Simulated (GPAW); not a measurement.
The system is TiC.

```xyz
2
Lattice="0.0000 2.1657 2.1657 2.1657 0.0000 2.1657 2.1657 2.1657 0.0000" Properties=species:S:1:pos:R:3 pbc="T T T"
Ti    0.0000    0.0000    0.0000
C     2.1657    2.1657    2.1657
```

The cell is a database's computed one.

| Quantity | Value |
| --- | --- |
| Program | GPAW 26.7.0 |
| Task | relaxation of cell and atoms |
| Functional | PBEsol |
| Potentials or basis | PAW data sets generated in the run's folder for this functional |
| Cutoff | 800 eV |
| Basis | pw |
| k mesh | 11 × 11 × 11 |
| Occupations | fermi-dirac, width 0.05 eV |
| Spin | no spin polarisation |

At the start: pressure -5.9 GPa; volume 10.16 Å³/atom.

Q: Where does the relaxation end?

A: Over 3 steps the energy falls by 3.4 meV/atom and the volume is 9.93 Å³/atom (-2.3 %); space group Fm-3m (No. 225, to 0.05 Å).

Step by step:
| step | energy change (eV) | largest force (eV/Å) | pressure (GPa) | volume (Å³) |
| --- | --- | --- | --- | --- |
| 1 | 0.0000 | 0.0000 | -5.85 | 20.32 |
| 2 | -0.0043 | 0.0000 | -3.87 | 20.16 |
| 3 | -0.0069 | 0.0000 | 0.09 | 19.85 |

Final structure:
```
Ti C
1.0
     0.00000    2.14910    2.14910
     2.14910    0.00000    2.14910
     2.14910    2.14910    0.00000
Ti C
1 1
Direct
  0.00000 0.00000 0.00000
  0.50000 0.50000 0.50000
```

Caveat: the real-space grid changes only in steps as the cell moves.

The PBEsol cell relaxation behind this (2 atoms in its input) took 52 s on one thread of AMD EPYC 7R43 (Zen 3). The host was shared with other jobs, which can slow a run.
